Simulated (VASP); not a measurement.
# GaAs (Pmm2) in VASP: notebook

Runs on GaAs. Level: PBEsol. Tasks: single point.

Everything below comes from runs of VASP 6.6.1. Logs are shortened: lines on timing, memory, paths and dates and some standing lists are left out, and cuts for length are marked.

### 1 The structure

Symmetry: Pmm2, No. 25, orthorhombic system. The conventional cell has a = 2.675 Å, b = 5.269 Å, c = 2.822 Å, α = 90.00°, β = 90.00°, γ = 90.00°. As (site symmetry mm2) has 4 As at 2.68 to 2.82 Å and 2 Ga at 2.82 Å as nearest neighbours. Around Ga (site symmetry mm2) lie 4 Ga at 2.68 to 2.82 Å and 2 As at 2.82 Å.

Measurements of this composition are mostly on another form, of space group No. 216.

### 2 Single point, PBEsol

INCAR

```
SYSTEM = GaAs
PREC = Accurate ; ENCUT = 800
EDIFF = 1E-6 ; ISMEAR = 0
SIGMA = 0.05 ; LREAL = .FALSE.
LASPH = .TRUE. ; NELM = 100
ALGO = Normal ; ISIF = 2
LWAVE = .FALSE. ; LCHARG = .FALSE.
GGA = PS ; NBANDS = 16
ADDGRID = .FALSE.
```

KPOINTS

```
Automatic mesh
0
G
  14 8 14
  0 0 0
```

POSCAR

```
GaAs
1.0
    2.6750630000      0.0000000000      0.0000000000
    0.0000000000      5.2694780000      0.0000000000
    0.0000000000      0.0000000000      2.8221000000
As Ga
1 1
Direct
    0.0141310000      0.0026390000     -0.0361220000
   -0.0024510000      0.4976780000      0.6388620000
```

Potentials or basis: VASP PAW PBE potentials, release 64 (As, Ga_h).

Started as:

```sh
> cat potpaw_PBE.64/As/POTCAR potpaw_PBE.64/Ga_h/POTCAR > POTCAR
> mpirun -np 1 vasp_std > vasp.out
```

OUTCAR:

```text
SYSTEM = GaAs
   PREC = Accurate
   ENCUT = 800
   EDIFF = 1E-6
   ISMEAR = 0
   LREAL = .FALSE.
   LASPH = .TRUE.
   NELM = 100
   ISIF = 2
   GGA = PS

 Found    788 irreducible k-points:

 Following reciprocal coordinates:
            Coordinates               Weight
  0.000000  0.000000  0.000000      1.000000
  0.071429  0.000000  0.000000      2.000000
  0.142857  0.000000  0.000000      2.000000
  0.214286  0.000000  0.000000      2.000000
  0.285714  0.000000  0.000000      2.000000
  0.357143  0.000000  0.000000      2.000000
   k-points           NKPTS =    788   k-points in BZ     NKDIM =    788   number of bands    NBANDS=     16
   number of dos      NEDOS =    301   number of ions     NIONS =      2
   total plane-waves  NPLWV =  39200
   dimension x,y,z NGX =    28 NGY =   50 NGZ =   28
   dimension x,y,z NGXF=    56 NGYF=  100 NGZF=   56
   ions per type =               1   1
   NGX,Y,Z   is equivalent  to a cutoff of  17.40, 15.77, 16.49 a.u.
   NGXF,Y,Z  is equivalent  to a cutoff of  34.80, 31.55, 32.99 a.u.
 SYSTEM =  GaAs
   PREC   = accura    normal or accurate (medium, high low for compatibility)
   ISTART =      0    job   : 0-new  1-cont  2-samecut
   ICHARG =      2    charge: 1-file 2-atom 10-const
   ISPIN  =      1    spin polarized calculation?
   LNONCOLLINEAR =      F non collinear calculations
   LSORBIT =      F    spin-orbit coupling
   LASPH  =      T    aspherical Exc in radial PAW
   ENCUT  =  800.0 eV  58.80 Ry    7.67 a.u.   6.17 12.15  6.51*2*pi/ulx,y,z
   NELM   =    100;   NELMIN=  2; NELMDL= -5     # of ELM steps
   EDIFF  = 0.1E-05   stopping-criterion for ELM
   LREAL  =      F    real-space projection
   EDIFFG = 0.1E-04   stopping-criterion for IOM
   NSW    =      0    number of steps for IOM
   IBRION =     -1    ionic relax: 0-MD 1-quasi-New 2-CG
   NFREE  =      0    steps in history (QN), initial steepest desc. (CG)
   ISIF   =      2    stress and relaxation
   ISYM   =      2    0-nonsym 1-usesym 2-fastsym
   POTIM  = 0.5000    time-step for ionic-motion
   TEBEG  =    0.0;   TEEND  =   0.0 temperature during run
   PSTRESS=    0.0 pullay stress
   NELECT =      18.0000    total number of electrons
   NUPDOWN=      -1.0000    fix difference up-down
   EMIN   =  10.00;   EMAX   =-10.00  energy-range for DOS
   EFERMI =   0.00;   METHOD = LEGACY
   ISMEAR =     0;   SIGMA  =   0.05  broadening in eV -4-tet -1-fermi 0-gaus
   EFERMI_NEDOS =   21; number of points for ismear=-14 and -15
   IALGO  =     38    algorithm
   IMIX   =      4    mixing-type and parameters
     AMIX     =   0.40;   BMIX     =  1.00
     AMIX_MAG =   1.60;   BMIX_MAG =  1.00
  volume/ion in A,a.u.               =      19.89       134.23
  Fermi-wavevector in a.u.,A,eV,Ry     =   1.256824  2.375052 21.491839  1.579606
  Thomas-Fermi vector in A             =   2.390513
   LORBIT       =      0    0 simple, 1 ext, 2 COOP (PROOUT), +10 PAW based schemes
   GGA     = PS    functional components
   LHFCALC =     F    Hartree Fock is set to
   AEXX    =    0.0000 exact exchange contribution
   IVDW    =     0    specifies the selected vdW correction
   LEPSILON=     F    determine dielectric tensor
   LRPA    =     F    only Hartree local field effects (RPA)
 non-spin polarized calculation
 Gauss-broadening in eV      SIGMA  =   0.05
  energy-cutoff  :      800.00
  volume of cell :       39.78
 maximum number of plane-waves:      2070
 NGX is ok and might be reduce to    28
   NGX = 13   NGY = 25   NGZ = 13

 number of electron      18.0000000 magnetization

 Free energy of the ion-electron system (eV)
  ---------------------------------------------------
  ext. energy  EPLUGINS =         0.00000000
  ---------------------------------------------------
  free energy    TOTEN  =        -8.27215561 eV

  energy without entropy =       -8.27026138  energy(sigma->0) =       -8.27120850

 E-fermi :   5.8989     XC(G=0): -10.6510

 val. band max:        5.8986861539   @ k =   0.2857  -0.3750  -0.3571
 cond. band min:       5.8989851310   @ k =   0.2143  -0.1250  -0.0714
 fundamental gap:      0.0002989771
 Fermi energy:         5.8989295082

 k-point     1 :       0.0000    0.0000    0.0000
  band No.  band energies     occupation
      1      -9.0765      2.00000
      2      -8.9740      2.00000
      3      -8.7112      2.00000
      4      -8.6445      2.00000
      5      -8.5909      2.00000
      6      -7.7953      2.00000
[... 8 lines left out ...]
     15      17.6455      0.00000
     16      18.1423      0.00000

 k-point     2 :       0.0714    0.0000    0.0000
  band No.  band energies     occupation
      1      -9.0574      2.00000
      2      -8.9663      2.00000
      3      -8.7102      2.00000
      4      -8.6559      2.00000
      5      -8.5992      2.00000
      6      -7.6976      2.00000
[... 8 lines left out ...]
     15      17.8925      0.00000
     16      18.5755      0.00000

 k-point     3 :       0.1429    0.0000    0.0000
  band No.  band energies     occupation
      1      -9.0112      2.00000
      2      -8.9396      2.00000
      3      -8.7074      2.00000
      4      -8.6872      2.00000
      5      -8.6225      2.00000
      6      -7.4045      2.00000
[... 8 lines left out ...]
     15      17.4019      0.00000
     16      18.2657      0.00000

 k-point     4 :       0.2143    0.0000    0.0000
  band No.  band energies     occupation
      1      -8.9722      2.00000
      2      -8.8766      2.00000
      3      -8.7321      2.00000
      4      -8.7030      2.00000
      5      -8.6560      2.00000
      6      -6.9195      2.00000
[... 8 lines left out ...]
     15      17.9684      0.00000
     16      18.7263      0.00000

 k-point     5 :       0.2857    0.0000    0.0000
  band No.  band energies     occupation
      1      -8.9503      2.00000
      2      -8.7888      2.00000
      3      -8.7805      2.00000
      4      -8.6984      2.00000
      5      -8.6928      2.00000
      6      -6.2581      2.00000
[... 8 lines left out ...]
     15      18.6566      0.00000
     16      19.3342      0.00000

 k-point     6 :       0.3571    0.0000    0.0000
  band No.  band energies     occupation
      1      -8.9360      2.00000
      2      -8.8233      2.00000
      3      -8.7257      2.00000
      4      -8.7065      2.00000
      5      -8.6942      2.00000
      6      -5.4652      2.00000
[... 8 lines left out ...]
     15      19.4426      0.00000
     16      20.0520      0.00000

 [... further k-points ...]

------------------------ aborting loop because EDIFF is reached ----------------------------------------

  FORCE on cell =-STRESS in cart. coord.  units (eV):
  Direction    XX          YY          ZZ          XY          YZ          ZX
  --------------------------------------------------------------------------------------
  -------------------------------------------------------------------------------------
  Total       -0.9984973     -0.6737343     -0.7969381     -0.0002112     -0.0315682      0.0081952
  in kB      -40.2145723    -27.1347131    -32.0967567     -0.0085061     -1.2714124      0.3300642
  external PRESSURE =     -33.1486807 kB  Pullay stress =       0.0000000 kB

 VOLUME and BASIS-vectors are now :
 -----------------------------------------------------------------------------
  energy-cutoff  :      800.00
  volume of cell :       39.78
      direct lattice vectors                 reciprocal lattice vectors
     2.675063000  0.000000000  0.000000000     0.373822972  0.000000000  0.000000000
     0.000000000  5.269478000  0.000000000     0.000000000  0.189772118  0.000000000
     0.000000000  0.000000000  2.822100000     0.000000000  0.000000000  0.354346054

 POSITION                                       TOTAL-FORCE (eV/Angst)
 -----------------------------------------------------------------------------------
      0.03780      0.01391      2.72016        -0.014840     -0.049946     -0.042448
      2.66851      2.62250      1.80293         0.014840      0.049946      0.042448
 -----------------------------------------------------------------------------------
    total drift:                                0.000251     -0.001873      0.000791

  FREE ENERGIE OF THE ION-ELECTRON SYSTEM (eV)
  ---------------------------------------------------
  free  energy   TOTEN  =        -8.2721556116 eV

  energy  without entropy=       -8.2702613830  energy(sigma->0) =       -8.27120850
```

Wall time 4.5 min (1 thread of Intel Xeon 6975P-C (Granite Rapids), shared host); peak memory 1 GiB.

The run converged, but some of its settings lie outside the range that counts as converged, so its numbers aren't taken as properties of the crystal.

Results:

```
Free energy            : -8.2722 eV
Pressure               : -3.3 GPa
Largest force          : 0.067 eV/Å
Band gap on the k mesh : none (metal or under the smearing width)
```

Caveat: the PAW data sets were made with another functional, which shifts forces and pressure a little.

### 3 Single point, PBEsol

Edit INCAR of step 2 so:

```diff
@@ -1,3 +1,3 @@
 SYSTEM = GaAs
-PREC = Accurate ; ENCUT = 800
+PREC = Accurate ; ENCUT = 900
 EDIFF = 1E-6 ; ISMEAR = 0
```

KPOINTS is that of step 2.

POSCAR

```
GaAs
1.0
    2.6750630000      0.0000000000      0.0000000000
    0.0000000000      5.2694780000      0.0000000000
    0.0000000000      0.0000000000      2.8221000000
As Ga
1 1
Direct
    0.0000000000      0.0000000000      0.0006130000
    0.0000000000      0.5000000000      0.6493870000
```

Potentials or basis: VASP PAW PBE potentials, release 64 (As, Ga_h).

Started as:

```sh
> cat potpaw_PBE.64/As/POTCAR potpaw_PBE.64/Ga_h/POTCAR > POTCAR
> mpirun -np 1 vasp_std > vasp.out
```

OUTCAR:

```text
SYSTEM = GaAs
   PREC = Accurate
   ENCUT = 900
   EDIFF = 1E-6
   ISMEAR = 0
   LREAL = .FALSE.
   LASPH = .TRUE.
   NELM = 100
   ISIF = 2
   GGA = PS

 Found    320 irreducible k-points:

 Following reciprocal coordinates:
            Coordinates               Weight
  0.000000  0.000000  0.000000      1.000000
  0.071429  0.000000  0.000000      2.000000
  0.142857  0.000000  0.000000      2.000000
  0.214286  0.000000  0.000000      2.000000
  0.285714  0.000000  0.000000      2.000000
  0.357143  0.000000  0.000000      2.000000
   k-points           NKPTS =    320   k-points in BZ     NKDIM =    320   number of bands    NBANDS=     16
   number of dos      NEDOS =    301   number of ions     NIONS =      2
   total plane-waves  NPLWV =  42336
   dimension x,y,z NGX =    28 NGY =   54 NGZ =   28
   dimension x,y,z NGXF=    56 NGYF=  108 NGZF=   56
   ions per type =               1   1
   NGX,Y,Z   is equivalent  to a cutoff of  17.40, 17.04, 16.49 a.u.
   NGXF,Y,Z  is equivalent  to a cutoff of  34.80, 34.07, 32.99 a.u.
 SYSTEM =  GaAs
   PREC   = accura    normal or accurate (medium, high low for compatibility)
   ISTART =      0    job   : 0-new  1-cont  2-samecut
   ICHARG =      2    charge: 1-file 2-atom 10-const
   ISPIN  =      1    spin polarized calculation?
   LNONCOLLINEAR =      F non collinear calculations
   LSORBIT =      F    spin-orbit coupling
   LASPH  =      T    aspherical Exc in radial PAW
[... 58 lines left out ...]

 k-point     1 :       0.0000    0.0000    0.0000
  band No.  band energies     occupation
      1      -9.0704      2.00000
      2      -8.9657      2.00000
      3      -8.7092      2.00000
      4      -8.6400      2.00000
      5      -8.5856      2.00000
      6      -7.7901      2.00000
[... 91 lines left out ...]
      3      -8.7203      2.00000
      4      -8.6988      2.00000
      5      -8.6923      2.00000
      6      -5.4579      2.00000
[... 8 lines left out ...]
     15      19.2205      0.00000
     16      20.0339      0.00000

 [... further k-points ...]

------------------------ aborting loop because EDIFF is reached ----------------------------------------

  FORCE on cell =-STRESS in cart. coord.  units (eV):
  Direction    XX          YY          ZZ          XY          YZ          ZX
  --------------------------------------------------------------------------------------
  -------------------------------------------------------------------------------------
  Total       -1.0115713     -0.8090139     -0.7592568      0.0000000      0.0000000      0.0000000
  in kB      -40.7411290    -32.5831128    -30.5791400      0.0000000      0.0000000      0.0000000
  external PRESSURE =     -34.6344606 kB  Pullay stress =       0.0000000 kB

 VOLUME and BASIS-vectors are now :
 -----------------------------------------------------------------------------
  energy-cutoff  :      900.00
  volume of cell :       39.78
      direct lattice vectors                 reciprocal lattice vectors
     2.675063000  0.000000000  0.000000000     0.373822972  0.000000000  0.000000000
     0.000000000  5.269478000  0.000000000     0.000000000  0.189772118  0.000000000
     0.000000000  0.000000000  2.822100000     0.000000000  0.000000000  0.354346054

 POSITION                                       TOTAL-FORCE (eV/Angst)
 -----------------------------------------------------------------------------------
      0.00000      0.00000      0.00173         0.000000      0.000000     -0.046515
      0.00000      2.63474      1.83264         0.000000      0.000000      0.046515
 -----------------------------------------------------------------------------------
    total drift:                               -0.000000      0.000000      0.001159

  FREE ENERGIE OF THE ION-ELECTRON SYSTEM (eV)
  ---------------------------------------------------
  free  energy   TOTEN  =        -8.2696954040 eV

  energy  without entropy=       -8.2677584529  energy(sigma->0) =       -8.26872693
```

OSZICAR:

```text
N       E                     dE             d eps       ncg     rms          rms(c)
DAV:   1     0.124148958293E+03    0.12415E+03   -0.12999E+04 10240   0.201E+03
DAV:   2    -0.142101812765E+01   -0.12557E+03   -0.12092E+03 10920   0.400E+02
DAV:   3    -0.818205651908E+01   -0.67610E+01   -0.66879E+01 13720   0.816E+01
DAV:   4    -0.831038640907E+01   -0.12833E+00   -0.12827E+00 12048   0.117E+01
DAV:   5    -0.831469347853E+01   -0.43071E-02   -0.43069E-02 14496   0.196E+00    0.225E+00
DAV:   6    -0.827669082861E+01    0.38003E-01   -0.89002E-02 13416   0.615E+00    0.125E+00
DAV:   7    -0.827032641485E+01    0.63644E-02   -0.94059E-03 15888   0.116E+00    0.392E-01
DAV:   8    -0.826969094124E+01    0.63547E-03   -0.11315E-03 12280   0.509E-01    0.418E-02
DAV:   9    -0.826969468805E+01   -0.37468E-05   -0.45000E-05 12824   0.491E-02    0.247E-02
DAV:  10    -0.826969540403E+01   -0.71598E-06   -0.64608E-06 12160   0.260E-02
   1 F= -.82696954E+01 E0= -.82687269E+01  d E =-.193695E-02
```

stdout:

```text
POSCAR found type information on POSCAR AsGa
 POSCAR found :  2 types and       2 ions
 scaLAPACK will be used
 -----------------------------------------------------------------------------
|                                                                             |
|                                                                             |
|     You enforced a specific xc type in the INCAR file but a different       |
|     I HOPE YOU KNOW WHAT YOU ARE DOING!                                     |
|                                                                             |
 -----------------------------------------------------------------------------

 LDA part: xc-table for (Slater+PW92), standard interpolation
 POSCAR, INCAR and KPOINTS ok, starting setup
 FFT: planning ... GRIDC
 FFT: planning ... GRID_SOFT
 FFT: planning ... GRID
 WAVECAR not read
 entering main loop
```

It took 2.3 min on 1 thread of Intel Xeon 6975P-C (Granite Rapids), shared host; peak memory 0.57 GiB.

These settings aren't checked as converged: the numbers below hold their error.

Results:

```
Free energy            : -8.2697 eV
Pressure               : -3.5 GPa
Largest force          : 0.047 eV/Å
Band gap on the k mesh : none (metal or under the smearing width)
```

Caveat: the PAW data sets were made with another functional, which shifts forces and pressure a little.

### 4 For comparison

An earlier run on the cell as given: functional PBE; potentials or basis VASP PAW PBE potentials, release 64 (As, Ga_d); cutoff 520 eV; k mesh 10 × 5 × 9; occupations fermi-dirac, width 0.05 eV; no spin polarisation.

* Pressure: 0.1 GPa
* Largest force: 0.059 eV/Å
* Band gap on the k mesh: none (metal or under the smearing width)
